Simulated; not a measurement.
# BaFeO3 (Pm-3m): band structure with revPBE

Aim: the band structure of BaFeO3 with revPBE.

Program: an electronic-structure code. These are calculated values, not measurements. Logs are shortened: lines on timing, memory, paths and dates and some standing lists are left out, and cuts for length are marked.

## 1. The crystal as given

The structure is cubic, space group Pm-3m (No. 221). The conventional cell has a = 4.020 Å, b = 4.020 Å, c = 4.020 Å, α = 90.00°, β = 90.00°, γ = 90.00°. Around Ba (site symmetry m-3m) lie 12 O at 2.84 Å. Fe (site symmetry m-3m) is surrounded by 6 O at 2.01 Å. Around O (site symmetry 4/mmm) lie 2 Fe at 2.01 Å.

## 2. Band structure, revPBE, collinear spin, ferromagnetic start

The input, input.yaml:

```yaml
crystal:
  lattice:
    - [4.02, 0.0, 0.0]
    - [0.0, 4.02, 0.0]
    - [0.0, 0.0, 4.02]
  atoms:
    - { symbol: Ba, position: [0.0, 0.0, 0.0] }
    - { symbol: Fe, position: [0.5, 0.5, 0.5], spin: 3.0 }
    - { symbol: O, position: [0.5, 0.0, 0.5] }
    - { symbol: O, position: [0.0, 0.5, 0.5] }
    - { symbol: O, position: [0.5, 0.5, 0.0] }
hamiltonian:
  xc: revpbe
  pseudopotentials: { kind: paw }
magnetization:
  spin_polarized: true
kpoints:
  mp_grid: { grid: [7, 7, 7] }
  band_path:
    path:
      - [[0.0, 0.0, 0.0], [0.0, 0.5, 0.0], [0.5, 0.5, 0.0], [0.0, 0.0, 0.0], [0.5, 0.5, 0.5], [0.0, 0.5, 0.0]]
      - [[0.5, 0.5, 0.0], [0.5, 0.5, 0.5]]
    npoints: 14
scf:
  occupations: { method: fermi_dirac, width: 0.05 }
  n_extra_bands: 12
output:
  forces: true
  stress: true
  eigenvalues: true
  fatbands: true
```

Potentials or basis: built-in PAW.

The run is started by

```
> dft run input.yaml --threads 2 --pin off --max-ram 5632MiB --backend cpu --events-out ev --progress --plain --runs-dir out
```

Output:

```text
Warning: RAYON_NUM_THREADS=2 ignored (pool sized by the plan → 2); use --threads N
scf.n_extra_bands = 12 over 22 filled bands (N_el = 44.0): the run solves 34 bands
Engine: dft, x86_64-unknown-linux-gnu
Pseudopotentials: kind: paw
Pseudopotential: Ba, paw, valence charge 10, recommended cutoff 420 eV (normal), Ba.paw
Pseudopotential: Fe, paw, valence charge 16, recommended cutoff 420 eV (normal), Fe.paw
Pseudopotential: O, paw, valence charge 6, recommended cutoff 420 eV (normal), O.paw
Functional definition: revPBE
  parameter kappa = 1.245
  parameter beta = 0.06672455060314922
  exchange = pbe_x(kappa = kappa, mu = beta*pi^2/3)
  correlation = pbe_c(beta = beta)
Crystal: 5 atoms, lattice volume = 64.965 Å³
Basis set: ecut = 420 eV, 1309 PW (Γ), exchange–correlation on 54×54×54 points (8 copies of the dense FFT grid, shifted against one another)
Bands: 34, of which v1, the nominal top of the filled ones, is band 22 counted from 1 (21 counted from 0)
Symmetry: 48 space group operations
Space group: Pm-3m (ITA 221), of the structure as read, at distance tolerance 4.0e-5 Å
Magnetic group: BNS 221.92 (UNI 1594), of the structure as read, at distance tolerance 4.0e-5 Å
k-points: 20 of 343
Non-local potential: Ba, projectors of the file, l = 0: 3, l = 1: 2, l = 2: 2, l = 3: 2
Non-local potential: Fe, projectors of the file, l = 0: 3, l = 1: 2, l = 2: 3, l = 3: 1
Non-local potential: O, projectors of the file, l = 0: 2, l = 1: 2, l = 2: 1
PAW form: soft (Blöchl's): semilocal exchange-correlation on the pseudo side does not see the compensation charge
PAW frozen core: Ba, regenerated for the run's functional, and the local potential with it (the file was generated under x = pbe(κ = 0.804, μ = 0.2195149727645171), c = pbe(β = 0.06672455060314922))
PAW frozen core: Fe, regenerated for the run's functional, and the local potential with it (the file was generated under x = pbe(κ = 0.804, μ = 0.2195149727645171), c = pbe(β = 0.06672455060314922))
PAW frozen core: O, regenerated for the run's functional, and the local potential with it (the file was generated under x = pbe(κ = 0.804, μ = 0.2195149727645171), c = pbe(β = 0.06672455060314922))
PAW one-centre angular grid: Ba, 194 points (default); XC on 64 Gauss nodes
PAW one-centre angular grid: Fe, 590 points (default); XC on 64 Gauss nodes
PAW one-centre angular grid: O, 110 points (default); XC on 64 Gauss nodes
Initial density: superposition of atomic densities (chi_scale 0.1, normalization cell, long waves kept (reshape's long-wave potential 0.00 eV rms))
Starting moments: Σ|m| = 3 μB on 1 of 5 sites
Initial wavefunctions: pseudopotential atomic-orbital guess
Functional: x = revpbe(κ = 1.245, μ = 0.2195149727645171), c = pbe(β = 0.06672455060314922)
SCF iter   1: F=—  HF=-12149.235996 eV  |F-HF|=—  |Δ(HF+E_count)|=         —  Δρ=5.73e-2 (↑5.08e-2 ↓5.73e-2)  dr2=2.95e0  dr2_m=1.08e0  M=3.833 μB ∫|m|=3.894 μB  β_m=0.30  ethr=3.10e-3  ⟨swp⟩=7.8  Hψ=7125  notcnv=0  defer=32
Mixer restart at iter 1: flushing history
preconditioner: auto → Resta (q_TF=auto, 2.557 Å⁻¹)  ε∞=5.5  [insulator: Δε(μ)=0.171 eV  Ē_g=12.599 eV  σ=0.050 eV  W_gap=0.67  n_scr=18 (ndim 8)  ℏωp=26.9 eV  f_vac=0.000  D(μ)=0.63/eV (n_scr^D=0)  ε∞_Penn≈5.5]
spin=Collinear: Resta preconditioning applied to the charge; magnetization (m = ρ↑ − ρ↓) channel mixes plain (no charge-response kernel on spin).
SCF iter   2: F=—  HF=-12148.717670 eV  |F-HF|=—  |Δ(HF+E_count)|=   5.18e-1  Δρ=4.03e-2 (↑3.46e-2 ↓4.03e-2)  dr2=1.30e0  dr2_m=6.06e-1  M=3.858 μB ∫|m|=3.926 μB  β_m=0.62  ethr=3.10e-3  ⟨swp⟩=2.4  Hψ=1986  notcnv=0  defer=192
SCF iter   3: F=—  HF=-12148.335695 eV  |F-HF|=—  |Δ(HF+E_count)|=   3.82e-1  Δρ=1.79e-2 (↑1.25e-2 ↓1.79e-2)  dr2=4.41e-1  dr2_m=1.57e-2  M=3.865 μB ∫|m|=3.935 μB  β_m=0.54  ethr=2.96e-3  ⟨swp⟩=3.5  Hψ=2540  notcnv=0  defer=191
SCF iter   4: F=—  HF=-12148.355366 eV  |F-HF|=—  |Δ(HF+E_count)|=   1.97e-2  Δρ=5.22e-3 (↑5.22e-3 ↓3.13e-3)  dr2=2.83e-2  dr2_m=5.83e-3  M=3.877 μB ∫|m|=3.953 μB  β_m=0.59  ethr=1.00e-3  ⟨swp⟩=3.6  Hψ=2825  notcnv=0  defer=154
SCF iter   5: F=—  HF=-12148.360201 eV  |F-HF|=—  |Δ(HF+E_count)|=         —  Δρ=5.64e-3 (↑2.34e-3 ↓5.64e-3)  dr2=1.78e-2  dr2_m=6.76e-3  M=3.875 μB ∫|m|=3.945 μB  β_m=0.59  ethr=6.44e-5  ⟨swp⟩=2.3  Hψ=2487  notcnv=0  defer=154
Mixer restart at iter 5: flushing history
SCF iter   6: F=—  HF=-12148.367070 eV  |F-HF|=—  |Δ(HF+E_count)|=   6.87e-3  Δρ=2.78e-3 (↑2.78e-3 ↓1.91e-3)  dr2=2.68e-3  dr2_m=2.54e-3  M=3.873 μB ∫|m|=3.943 μB  β_m=0.72  ethr=4.05e-5  ⟨swp⟩=2.1  Hψ=2521  notcnv=0  defer=154
SCF iter   7: F=—  HF=-12148.368212 eV  |F-HF|=—  |Δ(HF+E_count)|=   1.14e-3  Δρ=2.28e-3 (↑7.31e-4 ↓2.28e-3)  dr2=4.09e-3  dr2_m=7.31e-4  M=3.872 μB ∫|m|=3.941 μB  β_m=0.79  ethr=6.09e-6  ⟨swp⟩=2.0  Hψ=2513  notcnv=0  defer=154
SCF iter   8: F=—  HF=-12148.368524 eV  |F-HF|=—  |Δ(HF+E_count)|=   3.12e-4  Δρ=5.25e-4 (↑2.26e-4 ↓5.25e-4)  dr2=2.22e-4  dr2_m=2.11e-5  M=3.871 μB ∫|m|=3.941 μB  β_m=0.90  ethr=6.09e-6  ⟨swp⟩=2.0  Hψ=2434  notcnv=0  defer=154
SCF iter   9: F=—  HF=-12148.368629 eV  |F-HF|=—  |Δ(HF+E_count)|=   1.05e-4  Δρ=1.74e-4 (↑8.84e-5 ↓1.74e-4)  dr2=3.39e-5  dr2_m=1.47e-6  M=3.871 μB ∫|m|=3.941 μB  β_m=0.95  ethr=5.05e-7  ⟨swp⟩=2.2  Hψ=2229  notcnv=0  defer=154
SCF iter  10: F=—  HF=-12148.369119 eV  |F-HF|=—  |Δ(HF+E_count)|=   4.89e-4  Δρ=2.14e-5 (↑1.81e-5 ↓2.14e-5)  dr2=5.91e-7  dr2_m=1.46e-8  M=3.871 μB ∫|m|=3.941 μB  β_m=0.97  ethr=7.70e-8  ⟨swp⟩=2.0  Hψ=2198  notcnv=0  defer=154
SCF iter  11: F=—  HF=-12148.369119 eV  |F-HF|=—  |Δ(HF+E_count)|=   8.29e-7  Δρ=1.63e-5 (↑9.87e-6 ↓1.63e-5)  dr2=4.04e-7  dr2_m=1.10e-8  M=3.871 μB ∫|m|=3.941 μB  β_m=0.93  ethr=1.34e-9  ⟨swp⟩=2.1  Hψ=2244  notcnv=0  defer=154
SCF iter  12: F=—  HF=-12148.369119 eV  |F-HF|=—  |Δ(HF+E_count)|=   2.05e-8  Δρ=5.00e-6 (↑2.95e-6 ↓5.00e-6)  dr2=3.25e-8  dr2_m=9.29e-10  M=3.871 μB ∫|m|=3.941 μB  β_m=0.96  ethr=9.17e-10  ⟨swp⟩=2.4  Hψ=1969  notcnv=0  defer=154
SCF iter  13: F=-12148.369119 eV  HF=-12148.369119 eV  |F-HF|=4.92e-9  |Δ(HF+E_count)|=   5.91e-9  Δρ=2.57e-6 (↑8.27e-7 ↓2.57e-6)  dr2=6.72e-9  dr2_m=6.50e-10  M=3.871 μB ∫|m|=3.941 μB  ethr=7.39e-11  ⟨swp⟩=11.5  Hψ=7386  notcnv=0
SCF 1 converged in 13 iterations: F = -12148.369119 eV  dr2 = 6.72e-9
NSCF: frozen V_eff on 86 k-points
SCF converged after 13 iterations
Magnetization: 3.8714 μB (23.9357 up, 20.0643 down)
Absolute magnetization: 3.9460 μB (∫|ρ↑−ρ↓|, with the PAW one-centre terms)
Spin contamination: 0.0782 ħ² per cell (⟨S²⟩ above its minimum at these occupations)
Per-site moments (μB) at R_I (Å): [(0.012224104937556437, 1.1725598199025924), (3.0321874513507656, 0.8291249999999999), (0.17364958913483328, 0.8291249999999999), (0.17364958913483308, 0.8291249999999999), (0.1736495891348331, 0.8291249999999999)]
Free energy (F): -12148.369119 eV
Harris-Foulkes:  -12148.369119 eV  (|F-HF|=4.92e-9)
Internal energy: -12148.365592 eV  (E = F + TS)
E sigma→0 (E₀):  -12148.367356 eV
Entropy (-TS):   -0.003528 eV (-0.706 meV/atom)
Fermi energy:    10.266109 eV
--- Per-component energies (eV) ---
  E_band       = -325.047168
  E_kinetic    = 1031.278245
  E_local      = -4221.485872  (includes V_loc(G=0)·N_el)
  E_nonlocal   = 417.718096
  E_hartree    = 1723.952092
  E_xc         = -507.296407
  E_vxc        = -568.553353  (∫ρ·V_xc dr)
  E_paw        = -7075.050514  (= ΣΔE_a)
  E_vpaw       = -431.918848  (= ΣTr[D̂ρ^β])
  E_aug_tail   = 0.007670  (compensation charges beyond the density's cutoff)
  E_ewald      = -3517.373015
  E_core_change = -0.115888  (= ΣΔE_core)
  E_smearing   = -0.003528  (= −TS)
  E_closure    = -0.000000  (closes the sum)
  Σ components = -12148.369119   (vs F -12148.369119, Δ=0.00e0)
--- Forces (eV/Å), atoms counted from 1 ---
  atom   1  Ba    -0.00000000    -0.00000000    -0.00000000
  atom   2  Fe     0.00000000    -0.00000000    -0.00000000
  atom   3  O     -0.00000000    -0.00000000    -0.00000000
  atom   4  O      0.00000000    -0.00000000    -0.00000000
  atom   5  O      0.00000000     0.00000000    -0.00000000
  max |Σ_I F_I| component: 1.40e-28 eV/Å
--- Stress (GPa, compression-positive) ---
       -2.703019      -0.000000      -0.000000
        0.000000      -2.703019       0.000000
       -0.000000       0.000000      -2.703019
  P = ⅓ Tr σ = -2.7030 GPa (-27.030 kbar)
--- Band table (eV; the first three rows and the last of 40) ---
  k-point 0 ↑: bands = ["-80.1401", "-46.0572", "-46.0572", "-46.0572", "-14.7500", "-7.5049", "-6.5344", "-6.5344", "0.0508", "0.0508", "0.0508", "6.5987", "6.5987", "6.5987", "6.6569", "6.6569", "6.6569", "7.7044", "7.7044", "8.5789", "8.5789", "8.5789", "9.4758", "9.4758", "9.4758", "15.2375", "15.2375", "16.4471", "18.1263", "18.1263", "18.1263", "20.5206", "21.1014", "21.3621"]
  k-point 1 ↑: bands = ["-80.1401", "-46.0574", "-46.0572", "-46.0572", "-14.7295", "-7.5065", "-6.5734", "-6.5291", "0.0853", "0.0853", "0.1240", "5.9572", "6.4530", "6.4530", "6.6015", "6.6604", "6.6604", "7.7046", "8.0730", "8.4407", "8.6335", "8.6335", "9.4419", "9.4419", "9.5108", "15.5602", "15.6029", "16.9137", "18.1684", "18.3947", "18.3947", "20.6391", "21.0385", "21.3588"]
  k-point 2 ↑: bands = ["-80.1401", "-46.0577", "-46.0572", "-46.0572", "-14.6826", "-7.5362", "-6.6278", "-6.5171", "0.1654", "0.1654", "0.2847", "5.0536", "6.2607", "6.2607", "6.5270", "6.5270", "6.6078", "7.7054", "8.0228", "8.1580", "8.7421", "8.7421", "9.3979", "9.3979", "9.8387", "16.3093", "16.5169", "18.1371", "18.2716", "19.0066", "19.0066", "20.4757", "20.8856", "21.2087"]
  k-point 19 ↓: bands = ["-76.3121", "-42.3072", "-42.3072", "-42.3072", "-14.4945", "-6.4882", "-6.3953", "-6.3953", "-0.4811", "-0.4811", "-0.3844", "4.4069", "5.9762", "5.9762", "7.4219", "7.5761", "7.5761", "9.8879", "9.8879", "9.9681", "11.6965", "11.7122", "11.7122", "13.9579", "13.9579", "16.9804", "17.0169", "17.0169", "19.8985", "19.8985", "20.6962", "20.9238", "21.0010", "21.0010"]
```

It took 4 s on 2 threads of AMD EPYC 9R45 (Zen 5), shared host; peak memory 0.51 GiB.

Results:

* Free energy: -12148.3691 eV
* Pressure: -2.7 GPa
* Band gap on the k mesh: none (metal or under the smearing width)
* Net moment: 3.87 μB per cell
* Absolute moment: 3.95 μB per cell
* Site moments: Ba +0.01; Fe +3.03; O +0.17 μB

Levels at the corners of the path, in eV from the Fermi level:
Spin up:
```tsv
point	band 21	band 22	band 23	band 24	band 25	band 26	band 27	band 28
Γ	-1.69	-1.69	-0.79	-0.79	-0.79	4.97	4.97	6.18
X	-1.45	-1.45	-0.87	-0.87	-0.09	6.80	7.37	8.11
M	-1.49	-1.29	-1.29	-0.73	1.99	7.53	7.88	9.39
Γ	-1.69	-1.69	-0.79	-0.79	-0.79	4.97	4.97	6.18
R	-0.68	-0.68	-0.68	2.00	2.00	6.38	6.38	6.38
X	-1.45	-1.45	-0.87	-0.87	-0.09	6.80	7.37	8.11
M	-1.49	-1.29	-1.29	-0.73	1.99	7.53	7.88	9.39
R	-0.68	-0.68	-0.68	2.00	2.00	6.38	6.38	6.38
```
Spin down:
| point | band 17 | band 18 | band 19 | band 20 | band 21 | band 22 | band 23 | band 24 |
| --- | --- | --- | --- | --- | --- | --- | --- | --- |
| Γ | -1.29 | -0.48 | -0.48 | -0.48 | -0.22 | -0.22 | -0.22 | 0.56 |
| X | -2.15 | -1.99 | -1.17 | -1.17 | -0.18 | 0.56 | 1.14 | 1.14 |
| M | -2.86 | -1.11 | -1.11 | -0.29 | 1.06 | 1.06 | 1.21 | 1.22 |
| Γ | -1.29 | -0.48 | -0.48 | -0.48 | -0.22 | -0.22 | -0.22 | 0.56 |
| R | -2.68 | -0.24 | -0.24 | -0.24 | 1.50 | 1.50 | 1.50 | 3.87 |
| X | -2.15 | -1.99 | -1.17 | -1.17 | -0.18 | 0.56 | 1.14 | 1.14 |
| M | -2.86 | -1.11 | -1.11 | -0.29 | 1.06 | 1.06 | 1.21 | 1.22 |
| R | -2.68 | -0.24 | -0.24 | -0.24 | 1.50 | 1.50 | 1.50 | 3.87 |

Caveat: the pressure holds a Pulay correction of +0.5 GPa for the finite cutoff; spin-orbit coupling is left out, which moves the levels of the heavy elements; a cell with one magnetic atom can't hold antiferromagnetic order, which such compounds often take; semilocal functionals often make such compounds metallic where correlation or magnetic order opens a gap, which also shifts bond lengths; the PAW data sets come from PBE, with cores solved anew for the run's functional, which leaves a small shift of forces and pressure. With open d or f shells a metallic result of revPBE can be an artefact of self-interaction; +U or a hybrid may open a gap.
